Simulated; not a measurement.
# Ni3Ge: a faulty run and its cure

The input below was meant for crystalline Ni3Ge, with PBEsol, plane waves and PAW.

```yaml
crystal:
  lattice:
    - [3.5303341067, 0.0, 0.0]
    - [0.0, 3.5303341067, 0.0]
    - [0.0, 0.0, 3.5303341067]
  atoms:
    - { symbol: Ni, position: [0.5, 0.0, 0.5] }
    - { symbol: Ni, position: [0.0, 0.5, 0.5] }
    - { symbol: Ni, position: [0.5, 0.5, 0.0], spin: 2.0 }
    - { symbol: Ge, position: [0.0, 0.0, 0.0] }
basis:
  ecutwfc: 420
kpoints:
  mp_grid: { grid: [12, 12, 12] }
hamiltonian:
  xc: pbesol
scf:
  occupations: { method: gaussian, width: 0.1 }
output:
  forces: true
  stress: true
  eigenvalues: true
  populations: true
magnetization:
  spin_polarized: false
```

Command:

```bash
dft run input.yaml --threads 1 --pin off --max-ram 2560MiB --backend cpu --events-out ev --progress --plain --runs-dir out
```

The program printed:

```text
Error: inconsistent input (magnetization.spin_polarized): false but per-atom `spin:`, `per_species`, `initial_magnetization`, `magnetic_field`, or `spin_locking` is set
```

Question: Which fault does the input hold?
A. Two atoms' positions swapped
B. An unconverged density accepted at the iteration limit
C. One k-point for a metal
D. Plain mixing at a large step in a long cell
E. Starting moments without spin polarisation

Answer: E. Moments need two spin channels. The cure is the moments removed, as this run is meant to be without spin (a magnetic crystal would need spin polarisation switched on instead).

The change to the input:

```diff
 crystal:
   atoms:
-    - { symbol: Ni, position: [0.5, 0.5, 0.0], spin: 2.0 }
+    - { symbol: Ni, position: [0.5, 0.5, 0.0] }
-magnetization:
-  spin_polarized: false
```

Result of the mended run: a pressure of -0.99 GPa, no gap.

The mended run took 21 s on 1 thread of Intel(R) Xeon(R) Processor @ 2.50GHz (Skylake/Cascade Lake) (shared host), peak memory 0.43 GiB.